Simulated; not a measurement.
**BaO: the effect of functional**

The system is BaO.

```xyz
2
Lattice="0.0000 2.7128 2.7128 2.7128 0.0000 2.7128 2.7128 2.7128 0.0000" Properties=species:S:1:pos:R:3 pbc="T T T"
Ba    0.0000    0.0000    0.0000
O     2.7128    2.7128    2.7128
```

The cell isn't the ideal one: volume scaled by 0.96.

Alike in all runs:

| Property | Result |
| --- | --- |
| Program | unnamed code |
| Task | single point |
| Potentials or basis | all-electron LAPW, scalar-relativistic |
| Cutoff | 204 eV (chosen from the basis error) |
| Basis error allowed | 0.001 eV/atom |
| k mesh | 8 × 8 × 8 |
| Occupations | fermi-dirac, width 0.05 eV |
| Spin | no spin polarisation |

One run gave: gap on the mesh 1.70 eV; pressure 3.0 GPa. Which functional did it use?
A. r2SCAN
B. LDA
C. PBEsol

C.

```csv
functional,gap on the mesh (eV),pressure (GPa)
LDA,1.66,0.4
PBEsol,1.70,3.0
r2SCAN,2.14,5.7
```

Caveats: spin-orbit coupling is left out, which moves the levels of the heavy elements.

A k mesh can miss the band edges.

Runs at the PBE level aren't shown here.

Wall times with 2 atoms in the input: PBEsol single point, 3.2 s; LDA single point, 3.4 s; r2SCAN single point, 4.9 s. They ran on one thread of Intel Xeon 6975P-C (Granite Rapids). Each time covers all that its run computed. The hosts were shared, so the times are rough. The program was a development build.
